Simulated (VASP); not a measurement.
# Al2Ru (I4/mmm) in VASP: notebook, part 3 of 8

VASP 6.6.1. Earlier steps stand in the parts before.

## 26. Equation of state, PBE, 13.30 Å³/atom

File INCAR:

```
SYSTEM = Al2Ru
ADDGRID  = .FALSE.      
ALGO     = Normal         ! electronic algorithm
EDIFF    = 1E-6           ! SCF threshold, eV
ENCUT    = 300            ! plane-wave cutoff, eV
GGA      = PE             ! functional
ISIF     = 2              ! what is computed and relaxed
ISMEAR   = 1              ! smearing method
LASPH    = .TRUE.         ! aspherical terms in the spheres
LCHARG   = .FALSE.        ! write CHGCAR
LREAL    = .FALSE.        ! projectors in reciprocal space
LWAVE    = .FALSE.        ! write WAVECAR
NELM     = 100            ! most SCF steps
PREC     = Accurate       ! precision mode
SIGMA    = 0.1            ! smearing width, eV
```

File KPOINTS:

```
k-points
0
G
  5 5 5
  0 0 0
```

File POSCAR:

```
Al2Ru
1.0
   -1.5446587077      1.5446587077      4.1791581733
    1.5446587077     -1.5446587077      4.1791581733
    1.5446587077      1.5446587077     -4.1791581733
Ru Al
1 2
Direct
    0.0000000000      0.0000000000      0.0000000000
    0.3407978100      0.3407978100      0.0000000000
    0.6592021900      0.6592021900      0.0000000000
```

Launch:

```
$ cat potpaw_PBE.64/Ru_pv/POTCAR potpaw_PBE.64/Al/POTCAR > POTCAR
$ mpirun -np 1 vasp_std > vasp.out
```

It took 5.7 s on 1 thread of Intel Xeon 6975P-C (Granite Rapids), shared host; peak memory 0.14 GiB.

The run converged, but some of its settings lie outside the range that counts as converged, so its numbers aren't taken as properties of the crystal.

What came out:

```yaml
Free_energy: -18.6450 eV
Pressure: 9.9 GPa
Largest_force: 0.116 eV/Å
Band_gap_on_the_k_mesh: 0.08 eV, indirect (least direct gap 1.12 eV)
```

Caveat: the k mesh is coarse (spacing up to 0.58 Å⁻¹), so the values aren't converged; an odd mesh through Γ misses points on the zone boundary, where band edges often lie.

## 27. Equation of state, PBE, 14.12 Å³/atom

INCAR is that of step 26.

KPOINTS is that of step 26.

File POSCAR:

```
Al2Ru
1.0
   -1.5758723438      1.5758723438      4.2636083640
    1.5758723438     -1.5758723438      4.2636083640
    1.5758723438      1.5758723438     -4.2636083640
Ru Al
1 2
Direct
    0.0000000000      0.0000000000      0.0000000000
    0.3407978100      0.3407978100      0.0000000000
    0.6592021900      0.6592021900      0.0000000000
```

Potentials or basis: VASP PAW PBE potentials, release 64 (Ru_pv, Al).

Launch:

```
$ cat potpaw_PBE.64/Ru_pv/POTCAR potpaw_PBE.64/Al/POTCAR > POTCAR
$ mpirun -np 1 vasp_std > vasp.out
```

Run time: 6.1 s. Hardware: 1 thread of Intel Xeon 6975P-C (Granite Rapids), shared host; peak memory 0.15 GiB.

These settings aren't checked as converged: the numbers below hold their error.

Results:

- Free energy: -18.7136 eV
- Pressure: -1.5 GPa
- Largest force: 0.093 eV/Å
- Band gap on the k mesh: 0.06 eV, indirect (least direct gap 1.07 eV)

Caveat: the k mesh is coarse (spacing up to 0.56 Å⁻¹), so the values aren't converged; an odd mesh through Γ misses points on the zone boundary, where band edges often lie.

## 28. Equation of state, PBE, 13.30 Å³/atom

INCAR, as its differences from that of step 27:

```diff
@@ -4,3 +4,3 @@
 EDIFF    = 1E-6           ! SCF threshold, eV
-ENCUT    = 300            ! plane-wave cutoff, eV
+ENCUT    = 350            ! plane-wave cutoff, eV
 GGA      = PE             ! functional
```

KPOINTS is that of step 27.

File POSCAR:

```
Al2Ru
1.0
   -1.5446587077      1.5446587077      4.1791581733
    1.5446587077     -1.5446587077      4.1791581733
    1.5446587077      1.5446587077     -4.1791581733
Ru Al
1 2
Direct
    0.0000000000      0.0000000000      0.0000000000
    0.3407978100      0.3407978100      0.0000000000
    0.6592021900      0.6592021900      0.0000000000
```

Launch:

```
$ cat potpaw_PBE.64/Ru_pv/POTCAR potpaw_PBE.64/Al/POTCAR > POTCAR
$ mpirun -np 1 vasp_std > vasp.out
```

Wall time 6.7 s (1 thread of Intel Xeon 6975P-C (Granite Rapids), shared host); peak memory 0.16 GiB.

The run converged, but some of its settings lie outside the range that counts as converged, so its numbers aren't taken as properties of the crystal.

What came out:

| Item | Value |
| --- | --- |
| Free energy | -18.6505 eV |
| Pressure | 9.5 GPa |
| Largest force | 0.110 eV/Å |
| Band gap on the k mesh | 0.08 eV, indirect (least direct gap 1.11 eV) |

Caveat: the k mesh is coarse (spacing up to 0.58 Å⁻¹), so the values aren't converged; an odd mesh through Γ misses points on the zone boundary, where band edges often lie.

## 29. Equation of state, PBE, 14.12 Å³/atom

INCAR is that of step 28.

KPOINTS is that of step 28.

File POSCAR:

```
Al2Ru
1.0
   -1.5758723438      1.5758723438      4.2636083640
    1.5758723438     -1.5758723438      4.2636083640
    1.5758723438      1.5758723438     -4.2636083640
Ru Al
1 2
Direct
    0.0000000000      0.0000000000      0.0000000000
    0.3407978100      0.3407978100      0.0000000000
    0.6592021900      0.6592021900      0.0000000000
```

Launch:

```
$ cat potpaw_PBE.64/Ru_pv/POTCAR potpaw_PBE.64/Al/POTCAR > POTCAR
$ mpirun -np 1 vasp_std > vasp.out
```

Wall time 7.2 s (1 thread of Intel Xeon 6975P-C (Granite Rapids), shared host); peak memory 0.16 GiB.

The run converged, but some of its settings lie outside the range that counts as converged, so its numbers aren't taken as properties of the crystal.

Results:

| Item | Value |
| --- | --- |
| Free energy | -18.7159 eV |
| Pressure | -1.8 GPa |
| Largest force | 0.099 eV/Å |
| Band gap on the k mesh | 0.06 eV, indirect (least direct gap 1.07 eV) |

Caveat: the k mesh is coarse (spacing up to 0.56 Å⁻¹), so the values aren't converged; an odd mesh through Γ misses points on the zone boundary, where band edges often lie.

## 30. Equation of state, PBE, 13.30 Å³/atom

INCAR, as its differences from that of step 29:

```diff
@@ -4,3 +4,3 @@
 EDIFF    = 1E-6           ! SCF threshold, eV
-ENCUT    = 350            ! plane-wave cutoff, eV
+ENCUT    = 550            ! plane-wave cutoff, eV
 GGA      = PE             ! functional
```

File KPOINTS:

```
k-points
0
G
  4 4 4
  0 0 0
```

File POSCAR:

```
Al2Ru
1.0
   -1.5446587077      1.5446587077      4.1791581733
    1.5446587077     -1.5446587077      4.1791581733
    1.5446587077      1.5446587077     -4.1791581733
Ru Al
1 2
Direct
    0.0000000000      0.0000000000      0.0000000000
    0.3407978100      0.3407978100      0.0000000000
    0.6592021900      0.6592021900      0.0000000000
```

Potentials or basis: VASP PAW PBE potentials, release 64 (Ru_pv, Al).

Launch:

```
$ cat potpaw_PBE.64/Ru_pv/POTCAR potpaw_PBE.64/Al/POTCAR > POTCAR
$ mpirun -np 1 vasp_std > vasp.out
```

Run time: 8.9 s. Hardware: 1 thread of Intel Xeon 6975P-C (Granite Rapids), shared host; peak memory 0.19 GiB.

The run converged, but some of its settings lie outside the range that counts as converged, so its numbers aren't taken as properties of the crystal.

Results:

```yaml
Free_energy: -18.5786 eV
Pressure: 10.2 GPa
Largest_force: 0.228 eV/Å
Band_gap_on_the_k_mesh: 0.12 eV, indirect (least direct gap 0.63 eV)
```

Caveat: the k mesh is coarse (spacing up to 0.72 Å⁻¹), so the values aren't converged.

## 31. Equation of state, PBE, 14.12 Å³/atom

INCAR is that of step 30.

KPOINTS is that of step 30.

File POSCAR:

```
Al2Ru
1.0
   -1.5758723438      1.5758723438      4.2636083640
    1.5758723438     -1.5758723438      4.2636083640
    1.5758723438      1.5758723438     -4.2636083640
Ru Al
1 2
Direct
    0.0000000000      0.0000000000      0.0000000000
    0.3407978100      0.3407978100      0.0000000000
    0.6592021900      0.6592021900      0.0000000000
```

Launch:

```
$ cat potpaw_PBE.64/Ru_pv/POTCAR potpaw_PBE.64/Al/POTCAR > POTCAR
$ mpirun -np 1 vasp_std > vasp.out
```

Wall time 15 s (1 thread of Intel Xeon 6975P-C (Granite Rapids), shared host); peak memory 0.23 GiB.

These settings aren't checked as converged: the numbers below hold their error.

What came out:

```yaml
Free_energy: -18.6440 eV
Pressure: -1.2 GPa
Largest_force: 0.009 eV/Å
Band_gap_on_the_k_mesh: 0.09 eV, indirect (least direct gap 0.55 eV)
```

Caveat: the k mesh is coarse (spacing up to 0.70 Å⁻¹), so the values aren't converged.

## 32. Equation of state, PBE, 13.30 Å³/atom

INCAR, as its differences from that of step 31:

```diff
@@ -4,3 +4,3 @@
 EDIFF    = 1E-6           ! SCF threshold, eV
-ENCUT    = 550            ! plane-wave cutoff, eV
+ENCUT    = 700            ! plane-wave cutoff, eV
 GGA      = PE             ! functional
```

KPOINTS is that of step 31.

File POSCAR:

```
Al2Ru
1.0
   -1.5446587077      1.5446587077      4.1791581733
    1.5446587077     -1.5446587077      4.1791581733
    1.5446587077      1.5446587077     -4.1791581733
Ru Al
1 2
Direct
    0.0000000000      0.0000000000      0.0000000000
    0.3407978100      0.3407978100      0.0000000000
    0.6592021900      0.6592021900      0.0000000000
```

Launch:

```
$ cat potpaw_PBE.64/Ru_pv/POTCAR potpaw_PBE.64/Al/POTCAR > POTCAR
$ mpirun -np 1 vasp_std > vasp.out
```

It took 16 s on 1 thread of Intel Xeon 6975P-C (Granite Rapids), shared host; peak memory 0.24 GiB.

These settings aren't checked as converged: the numbers below hold their error.

What came out:

- Free energy: -18.5791 eV
- Pressure: 10.2 GPa
- Largest force: 0.228 eV/Å
- Band gap on the k mesh: 0.12 eV, indirect (least direct gap 0.63 eV)

Caveat: the k mesh is coarse (spacing up to 0.72 Å⁻¹), so the values aren't converged.

## 33. Equation of state, PBE, 14.12 Å³/atom

INCAR is that of step 32.

KPOINTS is that of step 32.

File POSCAR:

```
Al2Ru
1.0
   -1.5758723438      1.5758723438      4.2636083640
    1.5758723438     -1.5758723438      4.2636083640
    1.5758723438      1.5758723438     -4.2636083640
Ru Al
1 2
Direct
    0.0000000000      0.0000000000      0.0000000000
    0.3407978100      0.3407978100      0.0000000000
    0.6592021900      0.6592021900      0.0000000000
```

Potentials or basis: VASP PAW PBE potentials, release 64 (Ru_pv, Al).

Launch:

```
$ cat potpaw_PBE.64/Ru_pv/POTCAR potpaw_PBE.64/Al/POTCAR > POTCAR
$ mpirun -np 1 vasp_std > vasp.out
```

It took 18 s on 1 thread of Intel Xeon 6975P-C (Granite Rapids), shared host; peak memory 0.24 GiB.

The run converged, but some of its settings lie outside the range that counts as converged, so its numbers aren't taken as properties of the crystal.

Results:

```yaml
Free_energy: -18.6445 eV
Pressure: -1.2 GPa
Largest_force: 0.009 eV/Å
Band_gap_on_the_k_mesh: 0.09 eV, indirect (least direct gap 0.55 eV)
```

Caveat: the k mesh is coarse (spacing up to 0.70 Å⁻¹), so the values aren't converged.

## 34. Equation of state, PBE, 13.30 Å³/atom

INCAR, as its differences from that of step 33:

```diff
@@ -4,3 +4,3 @@
 EDIFF    = 1E-6           ! SCF threshold, eV
-ENCUT    = 700            ! plane-wave cutoff, eV
+ENCUT    = 450            ! plane-wave cutoff, eV
 GGA      = PE             ! functional
```

File KPOINTS:

```
k-points
0
G
  5 5 5
  0 0 0
```

File POSCAR:

```
Al2Ru
1.0
   -1.5446587077      1.5446587077      4.1791581733
    1.5446587077     -1.5446587077      4.1791581733
    1.5446587077      1.5446587077     -4.1791581733
Ru Al
1 2
Direct
    0.0000000000      0.0000000000      0.0000000000
    0.3407978100      0.3407978100      0.0000000000
    0.6592021900      0.6592021900      0.0000000000
```

Launch:

```
$ cat potpaw_PBE.64/Ru_pv/POTCAR potpaw_PBE.64/Al/POTCAR > POTCAR
$ mpirun -np 1 vasp_std > vasp.out
```

Wall time 8.8 s (1 thread of Intel Xeon 6975P-C (Granite Rapids), shared host); peak memory 0.2 GiB.

These settings aren't checked as converged: the numbers below hold their error.

Results:

```yaml
Free_energy: -18.6569 eV
Pressure: 10.1 GPa
Largest_force: 0.107 eV/Å
Band_gap_on_the_k_mesh: 0.08 eV, indirect (least direct gap 1.11 eV)
```

Caveat: the k mesh is coarse (spacing up to 0.58 Å⁻¹), so the values aren't converged; an odd mesh through Γ misses points on the zone boundary, where band edges often lie.

## 35. Equation of state, PBE, 14.12 Å³/atom

INCAR is that of step 34.

KPOINTS is that of step 34.

File POSCAR:

```
Al2Ru
1.0
   -1.5758723438      1.5758723438      4.2636083640
    1.5758723438     -1.5758723438      4.2636083640
    1.5758723438      1.5758723438     -4.2636083640
Ru Al
1 2
Direct
    0.0000000000      0.0000000000      0.0000000000
    0.3407978100      0.3407978100      0.0000000000
    0.6592021900      0.6592021900      0.0000000000
```

Launch:

```
$ cat potpaw_PBE.64/Ru_pv/POTCAR potpaw_PBE.64/Al/POTCAR > POTCAR
$ mpirun -np 1 vasp_std > vasp.out
```

It took 9.8 s on 1 thread of Intel Xeon 6975P-C (Granite Rapids), shared host; peak memory 0.19 GiB.

These settings aren't checked as converged: the numbers below hold their error.

What came out:

- Free energy: -18.7214 eV
- Pressure: -1.3 GPa
- Largest force: 0.101 eV/Å
- Band gap on the k mesh: 0.06 eV, indirect (least direct gap 1.07 eV)

Caveat: the k mesh is coarse (spacing up to 0.56 Å⁻¹), so the values aren't converged; an odd mesh through Γ misses points on the zone boundary, where band edges often lie.

## 36. Equation of state, PBE, 13.30 Å³/atom

INCAR, as its differences from that of step 35:

```diff
@@ -14,2 +14,2 @@
 PREC     = Accurate       ! precision mode
-SIGMA    = 0.1            ! smearing width, eV
+SIGMA    = 0.4            ! smearing width, eV
```

KPOINTS is that of step 35.

File POSCAR:

```
Al2Ru
1.0
   -1.5446587077      1.5446587077      4.1791581733
    1.5446587077     -1.5446587077      4.1791581733
    1.5446587077      1.5446587077     -4.1791581733
Ru Al
1 2
Direct
    0.0000000000      0.0000000000      0.0000000000
    0.3407978100      0.3407978100      0.0000000000
    0.6592021900      0.6592021900      0.0000000000
```

Potentials or basis: VASP PAW PBE potentials, release 64 (Ru_pv, Al).

Launch:

```
$ cat potpaw_PBE.64/Ru_pv/POTCAR potpaw_PBE.64/Al/POTCAR > POTCAR
$ mpirun -np 1 vasp_std > vasp.out
```

Run time: 8.4 s. Hardware: 1 thread of Intel Xeon 6975P-C (Granite Rapids), shared host; peak memory 0.19 GiB.

These settings aren't checked as converged: the numbers below hold their error.

What came out:

```yaml
Free_energy: -18.6587 eV
Pressure: 10.1 GPa
Largest_force: 0.066 eV/Å
Band_gap_on_the_k_mesh: none (metal or under the smearing width)
```

Caveat: the k mesh is coarse (spacing up to 0.58 Å⁻¹), so the values aren't converged.

## 37. Equation of state, PBE, 14.12 Å³/atom

INCAR is that of step 36.

KPOINTS is that of step 36.

File POSCAR:

```
Al2Ru
1.0
   -1.5758723438      1.5758723438      4.2636083640
    1.5758723438     -1.5758723438      4.2636083640
    1.5758723438      1.5758723438     -4.2636083640
Ru Al
1 2
Direct
    0.0000000000      0.0000000000      0.0000000000
    0.3407978100      0.3407978100      0.0000000000
    0.6592021900      0.6592021900      0.0000000000
```

Launch:

```
$ cat potpaw_PBE.64/Ru_pv/POTCAR potpaw_PBE.64/Al/POTCAR > POTCAR
$ mpirun -np 1 vasp_std > vasp.out
```

Run time: 9.2 s. Hardware: 1 thread of Intel Xeon 6975P-C (Granite Rapids), shared host; peak memory 0.2 GiB.

The run converged, but some of its settings lie outside the range that counts as converged, so its numbers aren't taken as properties of the crystal.

Results:

```yaml
Free_energy: -18.7232 eV
Pressure: -1.3 GPa
Largest_force: 0.132 eV/Å
Band_gap_on_the_k_mesh: none (metal or under the smearing width)
```

Caveat: the k mesh is coarse (spacing up to 0.56 Å⁻¹), so the values aren't converged.

## 38. Equation of state, PBE, 13.30 Å³/atom

INCAR, as its differences from that of step 37:

```diff
@@ -14,2 +14,2 @@
 PREC     = Accurate       ! precision mode
-SIGMA    = 0.4            ! smearing width, eV
+SIGMA    = 0.2            ! smearing width, eV
```

KPOINTS is that of step 37.

File POSCAR:

```
Al2Ru
1.0
   -1.5446587077      1.5446587077      4.1791581733
    1.5446587077     -1.5446587077      4.1791581733
    1.5446587077      1.5446587077     -4.1791581733
Ru Al
1 2
Direct
    0.0000000000      0.0000000000      0.0000000000
    0.3407978100      0.3407978100      0.0000000000
    0.6592021900      0.6592021900      0.0000000000
```

Launch:

```
$ cat potpaw_PBE.64/Ru_pv/POTCAR potpaw_PBE.64/Al/POTCAR > POTCAR
$ mpirun -np 1 vasp_std > vasp.out
```

Run time: 8.5 s. Hardware: 1 thread of Intel Xeon 6975P-C (Granite Rapids), shared host; peak memory 0.19 GiB.

These settings aren't checked as converged: the numbers below hold their error.

What came out:

- Free energy: -18.6579 eV
- Pressure: 10.1 GPa
- Largest force: 0.084 eV/Å
- Band gap on the k mesh: 0.10 eV, indirect (least direct gap 1.13 eV)

Caveat: the k mesh is coarse (spacing up to 0.58 Å⁻¹), so the values aren't converged; an odd mesh through Γ misses points on the zone boundary, where band edges often lie.

## 39. Equation of state, PBE, 14.12 Å³/atom

INCAR is that of step 38.

KPOINTS is that of step 38.

File POSCAR:

```
Al2Ru
1.0
   -1.5758723438      1.5758723438      4.2636083640
    1.5758723438     -1.5758723438      4.2636083640
    1.5758723438      1.5758723438     -4.2636083640
Ru Al
1 2
Direct
    0.0000000000      0.0000000000      0.0000000000
    0.3407978100      0.3407978100      0.0000000000
    0.6592021900      0.6592021900      0.0000000000
```

Potentials or basis: VASP PAW PBE potentials, release 64 (Ru_pv, Al).

Launch:

```
$ cat potpaw_PBE.64/Ru_pv/POTCAR potpaw_PBE.64/Al/POTCAR > POTCAR
$ mpirun -np 1 vasp_std > vasp.out
```

Wall time 8.4 s (1 thread of Intel Xeon 6975P-C (Granite Rapids), shared host); peak memory 0.19 GiB.

The run converged, but some of its settings lie outside the range that counts as converged, so its numbers aren't taken as properties of the crystal.

What came out:

```yaml
Free_energy: -18.7227 eV
Pressure: -1.3 GPa
Largest_force: 0.119 eV/Å
Band_gap_on_the_k_mesh: none (metal or under the smearing width)
```

Caveat: the k mesh is coarse (spacing up to 0.56 Å⁻¹), so the values aren't converged.

## 40. Equation of state, PBE, 13.30 Å³/atom

INCAR, as its differences from that of step 39:

```diff
@@ -14,2 +14,2 @@
 PREC     = Accurate       ! precision mode
-SIGMA    = 0.2            ! smearing width, eV
+SIGMA    = 0.05           ! smearing width, eV
```

KPOINTS is that of step 39.

File POSCAR:

```
Al2Ru
1.0
   -1.5446587077      1.5446587077      4.1791581733
    1.5446587077     -1.5446587077      4.1791581733
    1.5446587077      1.5446587077     -4.1791581733
Ru Al
1 2
Direct
    0.0000000000      0.0000000000      0.0000000000
    0.3407978100      0.3407978100      0.0000000000
    0.6592021900      0.6592021900      0.0000000000
```

Launch:

```
$ cat potpaw_PBE.64/Ru_pv/POTCAR potpaw_PBE.64/Al/POTCAR > POTCAR
$ mpirun -np 1 vasp_std > vasp.out
```

It took 9 s on 1 thread of Intel Xeon 6975P-C (Granite Rapids), shared host; peak memory 0.2 GiB.

These settings aren't checked as converged: the numbers below hold their error.

What came out:

```
Free energy            : -18.6568 eV
Pressure               : 10.0 GPa
Largest force          : 0.129 eV/Å
Band gap on the k mesh : 0.06 eV, indirect (least direct gap 1.10 eV)
```

Caveat: the k mesh is coarse (spacing up to 0.58 Å⁻¹), so the values aren't converged; an odd mesh through Γ misses points on the zone boundary, where band edges often lie.

## 41. Equation of state, PBE, 14.12 Å³/atom

INCAR is that of step 40.

KPOINTS is that of step 40.

File POSCAR:

```
Al2Ru
1.0
   -1.5758723438      1.5758723438      4.2636083640
    1.5758723438     -1.5758723438      4.2636083640
    1.5758723438      1.5758723438     -4.2636083640
Ru Al
1 2
Direct
    0.0000000000      0.0000000000      0.0000000000
    0.3407978100      0.3407978100      0.0000000000
    0.6592021900      0.6592021900      0.0000000000
```

Launch:

```
$ cat potpaw_PBE.64/Ru_pv/POTCAR potpaw_PBE.64/Al/POTCAR > POTCAR
$ mpirun -np 1 vasp_std > vasp.out
```

Run time: 9.3 s. Hardware: 1 thread of Intel Xeon 6975P-C (Granite Rapids), shared host; peak memory 0.2 GiB.

These settings aren't checked as converged: the numbers below hold their error.

Results:

| Item | Value |
| --- | --- |
| Free energy | -18.7210 eV |
| Pressure | -1.3 GPa |
| Largest force | 0.083 eV/Å |
| Band gap on the k mesh | 0.04 eV, indirect (least direct gap 1.06 eV) |

Caveat: the k mesh is coarse (spacing up to 0.56 Å⁻¹), so the values aren't converged; an odd mesh through Γ misses points on the zone boundary, where band edges often lie.

(Part 3 of 8 ends here.)
